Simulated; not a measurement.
## From the elastic tensor of Al3Cu to moduli and sound speeds

Method: DFT PBEsol, scalar-relativistic, plane waves, PAW. Cutoff 420 eV, 16×16×6 k-points (Γ-centred), Fermi-Dirac smearing of 0.15 eV. No spin polarisation.

Symmetry: P4/mmm, No. 123, tetragonal system. The conventional cell has a = 2.786 Å, b = 2.786 Å, c = 7.570 Å, α = 90.00°, β = 90.00°, γ = 90.00°. Al (site symmetry 4/mmm) has 12 Al at 2.79 to 2.89 Å as nearest neighbours. Al (site symmetry 4mm) has 4 Cu at 2.59 Å and 8 Al at 2.79 to 2.89 Å as nearest neighbours. Cu (site symmetry 4/mmm) is surrounded by 8 Al at 2.59 Å and 4 Cu at 2.79 Å.

In a metal, frequencies and elastic constants depend on the k mesh and the smearing, soft modes and shear constants most.

Relaxed-ion constants (GPa, on the Cartesian axes of the calculation):
C11 = 143.7, C12 = 95.1, C13 = 59.6, C22 = 143.7, C23 = 59.6, C33 = 177.2, C44 = 45.6, C55 = 45.6, C66 = 41.8 GPa; the others vanish.

Density 4.084 g/cm³; 4 atoms in 58.75 Å³.

The values that follow are for a polycrystal of randomly turned grains, by Hill's mean where one number stands.

- Bulk modulus, Voigt / Reuss / Hill: 99.2 / 99.2 / 99.2 GPa
- Shear modulus, Voigt / Reuss / Hill: 43.3 / 39.7 / 41.5 GPa
- Young's modulus: 109 GPa
- Poisson ratio: 0.317
- Pugh ratio B/G: 2.39 (over 1.75, the rule of thumb for ductile)
- Universal anisotropy index: 0.45
- Longitudinal and transverse sound speeds: 6152 and 3187 m/s
- Debye temperature from the mean sound speed: 434 K

Whether Al3Cu exists in this form wasn't checked.

The stacking of one Cu layer to three Al layers on an fcc-like lattice is that of the metastable θ″ precipitate in Al-Cu alloys. The tensor meets the Born criteria, so the cell resists any small homogeneous strain. Compression is almost isotropic, as the coinciding Voigt and Reuss bulk moduli suggest, and the anisotropy lies mainly in shear: (C11 − C12)/2 is well below both C44 and C66, making in-plane shear of this type the softest.

C33 exceeds C11, probably because the short Al-Cu contacts at 2.59 Å, strengthened by mixing of Al sp with Cu states, link the layers and carry load along c. The Cu-Cu contacts within the layer are stretched relative to elemental Cu and should contribute less. C12 > C66 and C13 > C44 fit largely non-directional metallic bonding, but ductility itself also depends on dislocations and fracture. Coherent precipitates are strained by the Al matrix, so their constants may differ from those of this free cell.
